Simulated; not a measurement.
## YSe: equation of state with HSE06

YSe:

```
Y Se
1.0
     0.00000    2.85150    2.85150
     2.85150    0.00000    2.85150
     2.85150    2.85150    0.00000
Y Se
1 1
Direct
  0.50000 0.50000 0.50000
  0.00000 0.00000 0.00000
```

```
Program             : unnamed code
Task                : equation of state
Functional          : HSE06
Potentials or basis : built-in PAW polarizable
Cutoff              : 420 eV
Density cutoff      : 1680 eV
k mesh              : 5 × 5 × 5
Occupations         : methfessel-paxton, width 0.1 eV
Spin                : no spin polarisation
```

| Item | Value |
| --- | --- |
| Equilibrium volume | 23.62 Å³/atom |
| Bulk modulus | 84 GPa |
| Pressure derivative of the bulk modulus | 4.4 |

Energy against volume, from the lowest point:
| volume (Å³/atom) | energy (meV/atom) |
| --- | --- |
| 21.795 | 43.02 |
| 22.258 | 23.07 |
| 22.722 | 9.68 |
| 23.186 | 2.19 |
| 23.649 | 0.00 |
| 24.113 | 2.59 |
| 24.577 | 9.45 |

All runs of the series together: 3.2 min on 1 thread of Arm Neoverse V1, on a shared host.

Caveat: the k mesh is coarse (spacing up to 0.38 Å⁻¹), so the values aren't converged, least of all with exact exchange; the PAW data sets were made with another functional, which shifts forces and pressure a little. Zero-point motion and thermal expansion aren't in these numbers.
